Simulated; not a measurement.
The system is HfTe2.

```xyz
3
Lattice="3.9924 0.0000 0.0000 -1.9962 3.4575 0.0000 0.0000 0.0000 7.0324" Properties=species:S:1:pos:R:3 pbc="T T T"
Hf    0.0000    0.0000    0.0000
Te    1.9962    1.1525    5.2933
Te    0.0000    2.3050    1.7391
```

The cell is a database's computed one.

```yaml
Program: an electronic-structure code
Task: relaxation of cell and atoms
Functional: LDA
Potentials_or_basis: built-in PAW
Cutoff: "420 eV (not typed: the program's choice for these potentials)"
k_mesh: 8 × 8 × 4
Occupations: fermi-dirac, width 0.05 eV
Spin: no spin polarisation
```

At the start: volume 32.36 Å³/atom.

Task: Where does the relaxation end?

Result: It ends after 8 steps and the volume is 27.62 Å³/atom (-14.6 %); space group P-3m1 (No. 164, to 0.05 Å).

The path:
```
step  energy change (eV)  largest force (eV/Å)  volume (Å³)
   1              0.0000                0.2155        97.07
   2             -0.1147                0.3474        85.19
   3             -0.1486                0.1318        81.91
   4             -0.1577                0.0601        82.63
   5             -0.1578                0.0064        83.20
   6             -0.1580                0.0099        82.89
   7             -0.1580                0.0003        82.87
   8             -0.1555                0.0008        82.87
```

Final structure:
```xyz
3
Lattice="3.8436 0.0000 0.0000 -1.9218 3.3286 0.0000 0.0000 0.0000 6.4776" Properties=species:S:1:pos:R:3 pbc="T T T"
Hf    0.0000    0.0000    0.0000
Te    1.9218    1.1095    4.7113
Te    0.0000    2.2191    1.7663
```

Caveat: the plane-wave basis is chosen anew once the cell has moved, so the energies of steps on either side of that aren't comparable; the PAW data sets come from PBE, with cores solved anew for the run's functional, which leaves a small shift of forces and pressure.

Run time: the LDA cell relaxation behind this (3 atoms in its input) took 34 s on 2 threads of Intel Xeon at 2.7 GHz, with a peak memory of 0.47 GiB. Command: `dft run input.yaml --threads 2 --pin off --max-ram 5632MiB --backend cpu --events-out ev --progress --plain --runs-dir out`. The host was shared with other jobs. The program was a development build.
